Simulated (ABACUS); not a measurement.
# CdTe under changes of volume

One of the cells (35.334 Å³/atom); the others are scaled copies at fixed shape and fractional positions:

```
Te Cd
1.0
     4.63327    0.00000    0.00000
    -2.31663    4.01253    0.00000
     0.00000    0.00000    7.60243
Te Cd
2 2
Direct
  0.66667 0.33333 0.87464
  0.33333 0.66667 0.37464
  0.66667 0.33333 0.50036
  0.33333 0.66667 0.00036
```

Measurements of this composition are mostly on another form, of space group No. 216.

| Quantity | Value |
| --- | --- |
| Program | ABACUS 3.10.1 |
| Functional | PBEsol |
| Potentials or basis | PseudoDojo NC SR 0.4.1 PBEsol standard |
| Cutoff | 1401 eV |
| Density cutoff | 5606 eV |
| Basis | plane waves |
| k mesh | 7 × 7 × 4 |
| Occupations | fermi-dirac, width 0.05 eV |
| Spin | no spin polarisation |

```csv
volume (Å³/atom),energy over the lowest point (meV/atom),pressure (GPa),gap on the mesh (eV),largest force (eV/Å)
33.214,3.81,1.3,0.77,0.004
33.921,0.00,0.4,0.71,0.001
34.628,?,?,?,?
35.334,3.82,-1.2,0.58,0.005
36.041,10.61,-1.9,0.53,0.007
36.748,20.16,-2.5,0.47,0.010
37.454,32.17,-3.0,0.41,0.012
```

What does the run at 34.628 Å³/atom give?

Energy over the lowest point 0.15 meV/atom; pressure -0.5 GPa; gap on the mesh 0.65 eV; largest force 0.002 eV/Å.

Worked out: A Birch-Murnaghan fit of order 3 (a polynomial in V^(-2/3)) to the other rows has its minimum at 34.24 Å³/atom with B0 = V·E''(V) = 41 GPa and B' = 4.8 at fixed shape and positions, which overstates the stiffness. It gives 0.16 meV/atom at 34.628 Å³/atom, against the run's 0.15, and -dE/dV = -0.4 GPa, against -0.5. A straight line through the other rows of the gap, of slope -2.99 eV per unit of ln V (its deformation potential), gives 0.65 eV, against the run's 0.65.

Energies are extrapolated to zero smearing.

Caveats: spin-orbit coupling is left out, which moves the levels of the heavy elements.

Time and hardware: 7 timed runs behind this (PBEsol equation of state; inputs of 4 atoms) took 86 to 91 s of wall time each (median 90 s), on 4 MPI ranks of AMD EPYC 9R45 (Zen 5). Launch command: `OMP_NUM_THREADS=1 mpirun -np 4 abacus > log`. The hosts were shared with other jobs, which can slow a run.
